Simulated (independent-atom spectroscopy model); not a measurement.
# Neutron scattering length density of CeH₃

Material: CeH₃, density 5.886 g/cm³ (from a DFT-relaxed cell). Calculated from tabulated bound coherent scattering lengths (real part) and cross sections, with absorption scaled as 1/v; nuclear scattering only.

Wavelength 1 Å, hydrogen as the natural mixture.

```
Scattering length density                                : -1.58 × 10⁻⁶ Å⁻²
Critical q                                               : none (negative SLD)
Absorption coefficient                                   : 0.0224 cm⁻¹
Incoherent coefficient                                   : 5.96 cm⁻¹
N × coherent cross section (no crystal structure)        : 0.203 cm⁻¹
1/e length, absorption and incoherent                    : 1.67 mm
X-ray scattering length density at Cu Kα (rₑNΣf₁, Henke) : 41.3 × 10⁻⁶ Å⁻²
```
